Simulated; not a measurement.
# MnNi3 under changes of volume

One of the cells (11.596 Å³/atom); the others are scaled copies at fixed shape and fractional positions:

```
Ni Mn
1.0
     3.59300    0.00000    0.00000
     0.00000    3.59300    0.00000
     0.00000    0.00000    3.59300
Ni Mn
3 1
Direct
  0.50000 0.50000 0.00000
  0.50000 0.00000 0.50000
  0.00000 0.50000 0.50000
  0.00000 0.00000 0.00000
```

```yaml
Program: an electronic-structure code
Functional: PBE
Potentials_or_basis: all-electron LAPW, scalar-relativistic
Cutoff: 296 eV (chosen from the basis error)
Basis_error_allowed: 0.001 eV/atom
k_mesh: 7 × 7 × 7
Occupations: fermi-dirac, width 0.05 eV
Spin: collinear spin, ferromagnetic start
Starting_moments: "[1.0, 1.0, 1.0, 4.0] μB"
```

| volume (Å³/atom) | energy over the lowest point (meV/atom) | pressure (GPa) | moment (μB per cell) |
| --- | --- | --- | --- |
| 10.900 | 9.69 | 7.4 | 4.67 |
| 11.132 | 1.96 | 3.1 | 4.75 |
| 11.364 | 0.00 | -0.7 | 4.82 |
| 11.596 | 3.25 | -4.0 | 4.89 |
| 11.828 | 11.16 | -7.0 | 4.94 |
| 12.060 | 23.23 | -9.6 | 5.00 |
| 12.292 | ? | ? | ? |

Q: What does the run at 12.292 Å³/atom give?

A: Energy over the lowest point 38.96 meV/atom; pressure -12.0 GPa; moment 5.05 μB per cell.

Worked out: A Birch-Murnaghan fit of order 3 (a polynomial in V^(-2/3)) to the other rows has its minimum at 11.33 Å³/atom with B0 = V·E''(V) = 178 GPa and B' = 4.3. It gives 39.06 meV/atom at 12.292 Å³/atom, against the run's 38.96, and -dE/dV = -12.1 GPa, against -12.0. A parabola through the other rows of the moment, of slope 0.185 μB per Å³/atom there, extrapolates to 5.04 μB, against the run's 5.05.

Energies are extrapolated to zero smearing.

Timing: 7 timed runs behind this (PBE single point; inputs of 4 atoms) took 8.2 to 9.3 s of wall time each (median 8.8 s), on 4 threads of Intel Xeon Platinum 8488C (Sapphire Rapids). Launch command: `dft run input.yaml --threads 4 --pin off --max-ram 12288MiB --backend cpu --events-out ev --progress --plain --runs-dir out`. The hosts were shared, so the times are rough. The program was a development build.
